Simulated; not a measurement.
Crystal: InTe.

```xyz
2
Lattice="0.0000 3.0800 3.0800 3.0800 0.0000 3.0800 3.0800 3.0800 0.0000" Properties=species:S:1:pos:R:3 pbc="T T T"
Te    3.0800    3.0800    3.0800
In    0.0000    0.0000    0.0000
```

| Item | Value |
| --- | --- |
| Program | unnamed code |
| Task | relaxation of cell and atoms |
| Functional | HSE03 |
| Potentials or basis | built-in PAW |
| Cutoff | 420 eV (not typed: the program's choice for these potentials) |
| k mesh | 4 × 4 × 4 |
| Occupations | fermi-dirac, width 0.05 eV |
| Spin | no spin polarisation |

At the start: volume 29.22 Å³/atom.

Task: How do energy, volume and symmetry change on relaxing?

Result: It ends after 4 steps and the volume is 29.86 Å³/atom (+2.2 %); space group Fm-3m (No. 225, to 0.05 Å).

The path:
| step | energy change (eV) | largest force (eV/Å) | volume (Å³) |
| --- | --- | --- | --- |
| 1 | 0.0000 | 0.0000 | 58.44 |
| 2 | -0.0030 | 0.0000 | 60.24 |
| 3 | -0.0038 | 0.0000 | 59.72 |
| 4 | -0.0042 | 0.0000 | 59.72 |

Final structure:
```
Te In
1.0
     0.00000    3.10242    3.10242
     3.10242    0.00000    3.10242
     3.10242    3.10242    0.00000
Te In
1 1
Direct
  0.50000 0.50000 0.50000
  0.00000 0.00000 0.00000
```

Caveat: the k mesh is coarse (spacing up to 0.44 Å⁻¹), so the values aren't converged, least of all with exact exchange; the plane-wave basis is chosen anew once the cell has moved, so the energies of steps on either side of that aren't comparable; the PAW data sets come from PBE, with cores solved anew for the run's functional, which leaves a small shift of forces and pressure.

Run time: the HSE03 cell relaxation behind this (2 atoms in its input) took 39 s on 2 threads of Arm Neoverse V1, with a peak memory of 0.85 GiB. The command was `dft run input.yaml --threads 2 --pin off --max-ram 5632MiB --backend cpu --events-out ev --progress --plain --runs-dir out`. The host was shared, and the program was a development build.
